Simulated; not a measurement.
# CaMn2As2 (P-3m1): a series of runs

One crystal, CaMn2As2, is run at these levels: PBE; tasks: single point.

Everything below comes from runs of the program. Logs are shortened: lines on timing, memory, paths and dates and some standing lists are left out, and cuts for length are marked.

### 1 Starting point

It takes space group P-3m1 (No. 164, trigonal). Conventional cell: a = 4.000 Å, b = 4.000 Å, c = 6.996 Å, α = 90.00°, β = 90.00°, γ = 120.00°. As (site symmetry 3m) has 4 Mn at 2.41 to 2.44 Å as nearest neighbours. Mn (site symmetry 3m) is surrounded by 4 As at 2.41 to 2.44 Å. Around Ca (site symmetry -3m) lie 6 As at 2.99 Å.

The cell is a database's computed one.

### 2 Single point, PBE

File input.yaml:

```yaml
crystal:
  lattice:
    - [4.0003377127, 0.0, 0.0]
    - [-2.0001688564, 3.4643940829, 0.0]
    - [0.0, 0.0, 6.995535]
  atoms:
    - { symbol: As, position: [0.3333333333, 0.6666666667, 0.270901] }
    - { symbol: As, position: [0.6666666667, 0.3333333333, 0.729099] }
    - { symbol: Mn, position: [0.6666666667, 0.3333333333, 0.384131] }
    - { symbol: Mn, position: [0.3333333333, 0.6666666667, 0.615869] }
    - { symbol: Ca, position: [0.0, 0.0, 0.0] }
hamiltonian:
  xc: pbe
  pseudopotentials: { kind: paw }
kpoints:
  mp_grid: { grid: [8, 8, 4] }
scf:
  occupations: { method: fermi_dirac, width: 0.05 }
output:
  forces: true
  stress: true
  eigenvalues: true
```

Potentials or basis: built-in PAW.

The run is started by

```
$ dft run input.yaml --threads 2 --pin off --max-ram 5632MiB --backend cpu --events-out ev --progress --plain --runs-dir out
```

The log of the run:

```text
Warning: RAYON_NUM_THREADS=2 ignored (pool sized by the plan → 2); use --threads N
Engine: dft, aarch64-unknown-linux-gnu
Pseudopotentials: kind: paw
Pseudopotential: As, paw, valence charge 15, recommended cutoff 420 eV (normal), As.paw
Pseudopotential: Mn, paw, valence charge 15, recommended cutoff 420 eV (normal), Mn.paw
Pseudopotential: Ca, paw, valence charge 10, recommended cutoff 420 eV (normal), Ca.paw
Functional definition: PBE
  parameter kappa = 0.804
  parameter beta = 0.06672455060314922
  exchange = pbe_x(kappa = kappa, mu = beta*pi^2/3)
  correlation = pbe_c(beta = beta)
Crystal: 5 atoms, lattice volume = 96.949 Å³
Basis set: ecut = 420 eV, 1919 PW (Γ), exchange–correlation on 54×54×96 points (8 copies of the dense FFT grid, shifted against one another)
Bands: 42, of which v1, the nominal top of the filled ones, is band 35 counted from 1 (34 counted from 0)
Symmetry: 12 space group operations
Space group: P-3m1 (ITA 164), of the structure as read, at distance tolerance 4.6e-5 Å
k-points: 35 of 256
Non-local potential: As, projectors of the file, l = 0: 2, l = 1: 2, l = 2: 3, l = 3: 1
Non-local potential: Mn, projectors of the file, l = 0: 3, l = 1: 2, l = 2: 3, l = 3: 1
Non-local potential: Ca, projectors of the file, l = 0: 3, l = 1: 2, l = 2: 2
PAW form: soft (Blöchl's): semilocal exchange-correlation on the pseudo side does not see the compensation charge
PAW one-centre angular grid: As, 590 points (default); XC on 64 Gauss nodes
PAW one-centre angular grid: Mn, 590 points (default); XC on 64 Gauss nodes
PAW one-centre angular grid: Ca, 110 points (default); XC on 64 Gauss nodes
Initial density: superposition of atomic densities (neutral atoms: chi_scale 0, normalization atom), corrected by the library's trained network
Initial wavefunctions: pseudopotential atomic-orbital guess
Functional: x = pbe(κ = 0.804, μ = 0.2195149727645171), c = pbe(β = 0.06672455060314922)
SCF iter   1: F=—  HF=-19328.216625 eV  |F-HF|=—  |Δ(HF+E_count)|=         —  Δρ=6.04e-3  dr2=6.29e-2  ethr=1.77e-3  ⟨swp⟩=7.6  Hψ=5849  notcnv=0
preconditioner: auto → Kerker (q_TF=auto, 2.584 Å⁻¹)  [metal: Δε(μ)=0.005 eV  Ē_g=5.178 eV  σ=0.050 eV  W_gap=0.02  n_scr=34 (ndim 8)  ℏωp=19.2 eV  f_vac=0.001  D(μ)=9.34/eV (n_scr^D=134)]
SCF iter   2: F=—  HF=-19328.212672 eV  |F-HF|=—  |Δ(HF+E_count)|=   3.95e-3  Δρ=1.95e-3  dr2=1.44e-2  ethr=8.98e-5  ⟨swp⟩=1.6  Hψ=1784  notcnv=0  defer=4
SCF iter   3: F=—  HF=-19328.211392 eV  |F-HF|=—  |Δ(HF+E_count)|=   1.28e-3  Δρ=8.14e-4  dr2=4.29e-3  ethr=2.06e-5  ⟨swp⟩=1.0  Hψ=1457  notcnv=0  defer=4
SCF iter   4: F=—  HF=-19328.210783 eV  |F-HF|=—  |Δ(HF+E_count)|=   6.09e-4  Δρ=3.46e-4  dr2=2.00e-4  ethr=6.13e-6  ⟨swp⟩=2.0  Hψ=1740  notcnv=0  defer=4
SCF iter   5: F=—  HF=-19328.210763 eV  |F-HF|=—  |Δ(HF+E_count)|=   2.05e-5  Δρ=1.85e-4  dr2=4.83e-5  ethr=2.86e-7  ⟨swp⟩=2.8  Hψ=2495  notcnv=0  defer=4
SCF iter   6: F=—  HF=-19328.210727 eV  |F-HF|=—  |Δ(HF+E_count)|=   3.55e-5  Δρ=6.52e-5  dr2=5.90e-6  ethr=6.90e-8  ⟨swp⟩=2.0  Hψ=2285  notcnv=0  defer=4
SCF iter   7: F=—  HF=-19328.210729 eV  |F-HF|=—  |Δ(HF+E_count)|=   1.79e-6  Δρ=2.39e-5  dr2=6.49e-7  ethr=8.42e-9  ⟨swp⟩=2.0  Hψ=2364  notcnv=0  defer=4
SCF iter   8: F=-19328.210729 eV  HF=-19328.210729 eV  |F-HF|=5.71e-8  |Δ(HF+E_count)|=   1.36e-7  Δρ=1.17e-5  dr2=7.87e-8  ethr=1.43e-10  ⟨swp⟩=6.7  Hψ=6261  notcnv=0
SCF 1 converged in 8 iterations: F = -19328.210729 eV  dr2 = 7.87e-8
SCF converged after 8 iterations
Free energy (F): -19328.210729 eV
Harris-Foulkes:  -19328.210729 eV  (|F-HF|=5.71e-8)
Internal energy: -19328.134702 eV  (E = F + TS)
E sigma→0 (E₀):  -19328.172716 eV
Entropy (-TS):   -0.076027 eV (-15.205 meV/atom)
Fermi energy:    11.107990 eV
--- Per-component energies (eV) ---
  E_band       = -1119.551381
  E_kinetic    = 1098.722610
  E_local      = -9452.567653  (includes V_loc(G=0)·N_el)
  E_nonlocal   = -792.535008
  E_hartree    = 4426.037054
  E_xc         = -523.143184
  E_vxc        = -621.115036  (∫ρ·V_xc dr)
  E_paw        = -7131.758590  (= ΣΔE_a)
  E_vpaw       = -204.134016  (= ΣTr[D̂ρ^β])
  E_aug_tail   = -0.000009  (compensation charges beyond the density's cutoff)
  E_ewald      = -6952.889922
  E_smearing   = -0.076027  (= −TS)
  E_closure    = -0.000000  (closes the sum)
  Σ components = -19328.210729   (vs F -19328.210729, Δ=0.00e0)
--- Forces (eV/Å), atoms counted from 1 ---
  atom   1  As    -0.00000000     0.00000000     1.05538912
  atom   2  As     0.00000000    -0.00000000    -1.05538912
  atom   3  Mn    -0.00000000    -0.00000000     0.70814116
  atom   4  Mn     0.00000000     0.00000000    -0.70814116
  atom   5  Ca    -0.00000000     0.00000000     0.00000000
  max |Σ_I F_I| component: 2.22e-16 eV/Å
--- Stress (GPa, compression-positive) ---
       -6.723636       0.000000       0.000000
       -0.000000      -6.723636      -0.000000
        0.000000      -0.000000      -8.186705
  P = ⅓ Tr σ = -7.2113 GPa (-72.113 kbar)
--- Band table (eV; the first three rows and the last of 35) ---
  k-point 0: bands = ["-67.7867", "-67.7711", "-36.6287", "-36.6287", "-36.5823", "-36.5823", "-36.4853", "-36.4412", "-29.7369", "-24.1887", "-24.1870", "-24.1804", "-24.1804", "-24.1803", "-24.1803", "-24.1622", "-24.1622", "-24.1620", "-24.1620", "-10.7958", "-10.7478", "-10.7478", "-0.8751", "0.1751", "6.1959", "8.1702", "8.2128", "8.2128", "8.3959", "8.3959", "10.1143", "10.1143", "11.0558", "11.2462", "11.2462", "12.6701", "12.6701", "13.1684", "13.5517", "13.9089", "13.9089", "14.1522"]
  k-point 1: bands = ["-67.7867", "-67.7711", "-36.6287", "-36.6287", "-36.5823", "-36.5823", "-36.4853", "-36.4412", "-29.7369", "-24.1887", "-24.1869", "-24.1804", "-24.1804", "-24.1803", "-24.1803", "-24.1622", "-24.1622", "-24.1620", "-24.1620", "-10.7961", "-10.7478", "-10.7478", "-0.7676", "0.0214", "6.4602", "7.9525", "8.1304", "8.1304", "8.4811", "8.4811", "10.1765", "10.1765", "11.0409", "11.1939", "11.1939", "12.3687", "12.6555", "12.6555", "13.6514", "13.6514", "14.2361", "14.6302"]
  k-point 2: bands = ["-67.7867", "-67.7711", "-36.6287", "-36.6287", "-36.5823", "-36.5823", "-36.4853", "-36.4413", "-29.7369", "-24.1888", "-24.1869", "-24.1804", "-24.1804", "-24.1803", "-24.1803", "-24.1622", "-24.1622", "-24.1620", "-24.1620", "-10.7964", "-10.7478", "-10.7478", "-0.5940", "-0.1968", "6.8624", "7.5879", "8.0771", "8.0771", "8.5374", "8.5374", "10.2448", "10.2448", "11.0343", "11.1389", "11.1389", "12.0504", "12.6313", "12.6313", "13.4775", "13.4775", "14.5452", "14.6708"]
  k-point 34: bands = ["-67.7798", "-67.7777", "-36.6376", "-36.6184", "-36.6099", "-36.5763", "-36.4590", "-36.4535", "-29.7284", "-24.1875", "-24.1872", "-24.1814", "-24.1813", "-24.1806", "-24.1801", "-24.1624", "-24.1621", "-24.1617", "-24.1616", "-10.8397", "-10.8085", "-10.7627", "0.3734", "0.5013", "6.6111", "6.7339", "7.5738", "7.7372", "8.5511", "8.5917", "9.7298", "9.9435", "10.2887", "10.4329", "10.8143", "11.0943", "11.2656", "11.7773", "12.1731", "12.6911", "14.3312", "14.8202"]
```

It took 4.7 s on 2 threads of Arm Neoverse V1, shared host; peak memory 0.44 GiB.

What came out:

```yaml
Free_energy: -19328.2107 eV
Pressure: -7.2 GPa
Largest_force: 1.055 eV/Å
Band_gap_on_the_k_mesh: none (metal or under the smearing width)
```

Forces on the atoms (eV/Å):
```
As   0.000  0.000  1.055
As   0.000  0.000 -1.055
Mn   0.000  0.000  0.708
Mn   0.000  0.000 -0.708
Ca   0.000  0.000  0.000
```

Stress tensor (GPa, compression positive):
```
-6.72  0.00  0.00
 0.00 -6.72  0.00
 0.00  0.00 -8.19
```

Caveat: forces of over 1 eV/Å show positions far from the minimum, so gaps and moduli don't describe the material at rest. Spin polarisation is off, so any magnetic state and its effect on volume and gap are missing.

### 3 Single point, PBE, collinear spin, ferromagnetic start

input.yaml: that of step 2 with these lines changed.

```diff
@@ -8,4 +8,4 @@
     - { symbol: As, position: [0.6666666667, 0.3333333333, 0.729099] }
-    - { symbol: Mn, position: [0.6666666667, 0.3333333333, 0.384131] }
-    - { symbol: Mn, position: [0.3333333333, 0.6666666667, 0.615869] }
+    - { symbol: Mn, position: [0.6666666667, 0.3333333333, 0.384131], spin: 4.0 }
+    - { symbol: Mn, position: [0.3333333333, 0.6666666667, 0.615869], spin: 4.0 }
     - { symbol: Ca, position: [0.0, 0.0, 0.0] }
@@ -14,2 +14,4 @@
   pseudopotentials: { kind: paw }
+magnetization:
+  spin_polarized: true
 kpoints:
```

Potentials or basis: built-in PAW.

The run is started by

```
$ dft run input.yaml --threads 2 --pin off --max-ram 5632MiB --backend cpu --events-out ev --progress --plain --runs-dir out
```

The log of the run:

```text
Warning: RAYON_NUM_THREADS=2 ignored (pool sized by the plan → 2); use --threads N
[... 2 set-up lines as earlier in the session ...]
[... 87 lines left out ...]
  k-point 1 ↑: bands = ["-69.0427", "-69.0277", "-37.8829", "-37.8829", "-37.8388", "-37.8388", "-37.6983", "-37.6567", "-29.6012", "-24.0258", "-24.0242", "-24.0229", "-24.0229", "-24.0227", "-24.0227", "-24.0073", "-24.0073", "-24.0070", "-24.0070", "-10.6732", "-10.6099", "-10.6099", "-0.7350", "0.0853", "6.3614", "7.5508", "7.5508", "7.5999", "7.9130", "7.9130", "9.3369", "9.3369", "9.7989", "10.1990", "10.1990", "11.9329", "12.2075", "12.2075", "13.1901", "13.1901", "14.1307", "14.6551", "14.6551", "14.7967", "14.8605", "15.8349", "15.8349"]
  k-point 2 ↑: bands = ["-69.0427", "-69.0277", "-37.8829", "-37.8829", "-37.8388", "-37.8388", "-37.6983", "-37.6567", "-29.6012", "-24.0258", "-24.0241", "-24.0228", "-24.0228", "-24.0228", "-24.0228", "-24.0072", "-24.0072", "-24.0071", "-24.0071", "-10.6735", "-10.6099", "-10.6099", "-0.5697", "-0.1246", "6.5543", "7.5140", "7.5140", "7.5669", "7.9486", "7.9486", "9.3793", "9.3793", "9.7866", "10.1668", "10.1668", "11.4508", "12.3562", "12.3562", "12.8538", "12.8538", "14.2837", "14.6157", "14.6670", "14.6670", "15.9653", "16.4384", "16.4384"]
  k-point 34 ↓: bands = ["-66.2284", "-66.2260", "-35.1621", "-35.1563", "-35.0315", "-34.9961", "-34.9869", "-34.9649", "-29.5956", "-24.0442", "-24.0440", "-24.0432", "-24.0429", "-24.0376", "-24.0374", "-24.0294", "-24.0291", "-24.0291", "-24.0289", "-10.6983", "-10.6670", "-10.6572", "0.3958", "0.5251", "6.7763", "6.8788", "7.7577", "7.8405", "8.8315", "8.8454", "10.5403", "11.0506", "11.2175", "11.2727", "12.1431", "12.4845", "12.5815", "12.9900", "13.2153", "13.6936", "14.7148", "15.1590", "15.6577", "16.3321", "16.9537", "17.1063", "17.3933"]
```

Wall time 17 s (2 threads of Arm Neoverse V1, shared host); peak memory 0.56 GiB.

What came out:

- Free energy: -19329.1412 eV
- Pressure: -0.6 GPa
- Largest force: 0.045 eV/Å
- Band gap on the k mesh: none (metal or under the smearing width)
- Net moment: 5.19 μB per cell
- Absolute moment: 5.82 μB per cell
- Site moments: As -0.09; Mn +2.51; Ca -0.00 μB

Forces on the atoms (eV/Å):
```
As   0.000  0.000  0.045
As   0.000  0.000 -0.045
Mn   0.000  0.000  0.035
Mn   0.000  0.000 -0.035
Ca   0.000  0.000  0.000
```

Stress tensor (GPa, compression positive):
```
-0.67  0.00  0.00
 0.00 -0.67  0.00
 0.00  0.00 -0.43
```

Caveat: the magnetic or orbital state may not be the lowest; only a ferromagnetic start was run, and an antiferromagnetic order may lie lower in energy.

### 4 Single point, PBE, collinear spin, antiferromagnetic start

input.yaml: that of step 3 with these lines changed.

```diff
@@ -9,3 +9,3 @@
     - { symbol: Mn, position: [0.6666666667, 0.3333333333, 0.384131], spin: 4.0 }
-    - { symbol: Mn, position: [0.3333333333, 0.6666666667, 0.615869], spin: 4.0 }
+    - { symbol: Mn, position: [0.3333333333, 0.6666666667, 0.615869], spin: -4.0 }
     - { symbol: Ca, position: [0.0, 0.0, 0.0] }
@@ -24 +24,5 @@
   eigenvalues: true
+  write_density: true
+  write_potential: true
+  elf: true
+  volumetric_format: npy
```

Potentials or basis: built-in PAW.

The run is started by

```
$ dft run input.yaml --threads 2 --pin off --max-ram 5632MiB --backend cpu --events-out ev --progress --plain --runs-dir out
```

The log of the run:

```text
Warning: RAYON_NUM_THREADS=2 ignored (pool sized by the plan → 2); use --threads N
[... 2 set-up lines as earlier in the session ...]
[... 86 lines left out ...]
  k-point 1 ↑: bands = ["-69.5350", "-65.9916", "-38.3825", "-38.3825", "-38.1209", "-34.8466", "-34.8087", "-34.8087", "-29.5414", "-23.7774", "-23.7774", "-23.7719", "-23.7701", "-23.7701", "-23.7609", "-23.7572", "-23.7572", "-23.7540", "-23.7540", "-10.6171", "-10.5453", "-10.5453", "-0.6595", "0.1778", "6.5119", "7.5447", "7.5447", "7.8332", "8.4205", "8.4205", "9.6706", "9.6706", "10.6794", "11.7374", "11.7374", "12.6665", "12.6665", "12.7930", "14.1521", "14.1521", "14.3410", "14.8162", "14.8162", "15.0381", "15.4420", "16.1632", "16.1632"]
  k-point 2 ↑: bands = ["-69.5350", "-65.9916", "-38.3825", "-38.3825", "-38.1209", "-34.8466", "-34.8087", "-34.8087", "-29.5414", "-23.7774", "-23.7774", "-23.7719", "-23.7701", "-23.7701", "-23.7609", "-23.7572", "-23.7572", "-23.7540", "-23.7540", "-10.6175", "-10.5453", "-10.5453", "-0.4986", "-0.0288", "6.8015", "7.5322", "7.5322", "7.6883", "8.4211", "8.4211", "9.7329", "9.7329", "10.4087", "11.6520", "11.6520", "12.6561", "12.6859", "12.6859", "13.9659", "13.9659", "14.6893", "14.8832", "14.9129", "14.9129", "16.2665", "16.7129", "16.7129"]
  k-point 34 ↓: bands = ["-69.5349", "-65.9915", "-38.3845", "-38.3838", "-38.1208", "-34.8460", "-34.8109", "-34.8100", "-29.5329", "-23.7785", "-23.7778", "-23.7713", "-23.7710", "-23.7702", "-23.7603", "-23.7573", "-23.7568", "-23.7539", "-23.7536", "-10.6370", "-10.6058", "-10.5838", "0.5232", "0.6644", "6.5676", "6.7427", "7.4369", "7.7188", "8.2643", "8.5842", "8.8144", "9.3024", "9.5356", "9.9953", "10.2095", "11.7807", "12.0610", "12.4688", "12.9759", "13.2206", "14.5782", "15.0489", "15.6820", "16.2885", "16.9660", "17.0410", "17.2907"]
```

Run time: 34 s. Hardware: 2 threads of Arm Neoverse V1, shared host; peak memory 0.54 GiB.

What came out:

```
Free energy            : -19329.5407 eV
Pressure               : 4.3 GPa
Largest force          : 0.332 eV/Å
Band gap on the k mesh : none (metal or under the smearing width)
Net moment             : 0.00 μB per cell
Absolute moment        : 7.35 μB per cell
Site moments           : As -0.01, +0.01; Mn +3.17, -3.17; Ca +0.00 μB
```

Forces in eV/Å, atoms in the order of the input:
```
As   0.000  0.000 -0.332
As   0.000  0.000  0.332
Mn   0.000  0.000  0.287
Mn   0.000  0.000 -0.287
Ca   0.000  0.000  0.000
```

Levels at points of the mesh, in eV from the Fermi level:
Spin up:
```csv
k point,band 32,band 33,band 34,band 35,band 36,band 37,band 38,band 39
"(0.00, 0.00, 0.00)",-1.92,-0.57,0.29,0.29,1.13,1.13,1.74,2.25
"(0.00, 0.00, -0.50)",-1.80,-1.12,0.12,0.12,1.13,1.15,1.15,2.44
"(0.00, -0.50, 0.00)",-2.19,-2.08,-1.34,-1.17,-0.09,0.75,0.93,0.94
"(0.00, -0.50, -0.50)",-2.20,-2.09,-1.25,-1.10,0.38,0.58,0.88,1.22
```
Spin down:
| k point | band 32 | band 33 | band 34 | band 35 | band 36 | band 37 | band 38 | band 39 |
| --- | --- | --- | --- | --- | --- | --- | --- | --- |
| (0.00, 0.00, 0.00) | -1.92 | -0.57 | 0.29 | 0.29 | 1.13 | 1.13 | 1.74 | 2.25 |
| (0.00, 0.00, -0.50) | -1.80 | -1.12 | 0.12 | 0.12 | 1.13 | 1.15 | 1.15 | 2.44 |
| (0.00, -0.50, 0.00) | -2.19 | -2.08 | -1.34 | -1.17 | -0.09 | 0.75 | 0.93 | 0.94 |
| (0.00, -0.50, -0.50) | -2.20 | -2.09 | -1.25 | -1.10 | 0.38 | 0.58 | 0.88 | 1.22 |
